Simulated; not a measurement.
## Bands of YP

```yaml
crystal:
  lattice:
    - [0.00000, 2.83100, 2.83100]
    - [2.83100, 0.00000, 2.83100]
    - [2.83100, 2.83100, 0.00000]
  atoms:
    - { symbol: Y, position: [0.50000, 0.50000, 0.50000] }
    - { symbol: P, position: [0.00000, 0.00000, 0.00000] }
```

Atoms are numbered in the order listed.

The cell is COD entry 1537922, as deposited and not checked against the literature; nothing was relaxed.

These are results of DFT, PBE, all-electron LAPW, scalar-relativistic, not measurements.

The runs use a Γ-centred 10×10×10 k mesh, Fermi–Dirac smearing of 0.05 eV, basis error target 1 meV/atom, no spin polarisation.

Points in fractions of the reciprocal vectors of this cell: Γ (0, 0, 0), X (0.5, 0, 0.5), U (0.625, 0.25, 0.625), K (0.375, 0.375, 0.75), L (0.5, 0.5, 0.5), W (0.5, 0.25, 0.75). The path joins them by straight lines in the order Γ–X–U–K–Γ–L–W–X; legs that retrace an earlier one aren't tabulated. Energies are in eV from the Fermi level.

Task: List the levels at Γ between -14 and 1.5 eV.

Result: -10.36, 0.41 (×3).

Task: List the levels at L between -14 and 1.5 eV.

Result: -8.72, -4.23, -2.00 (×2).

Task: List the levels at K between -14 and 1.5 eV.

Result: -9.06, -2.60, -2.47, -1.40, 1.47.

Task: What is the band gap?

Result: none: bands cross the Fermi level, a metal.

The run behind this (2 atoms in its input) took 12 s of wall time on one thread (processor not recorded). The command was `dft run input.yaml --threads 1 --pin off --max-ram 2048MiB --backend cpu --events-out ev --progress --plain --runs-dir out`. The program was a development build.
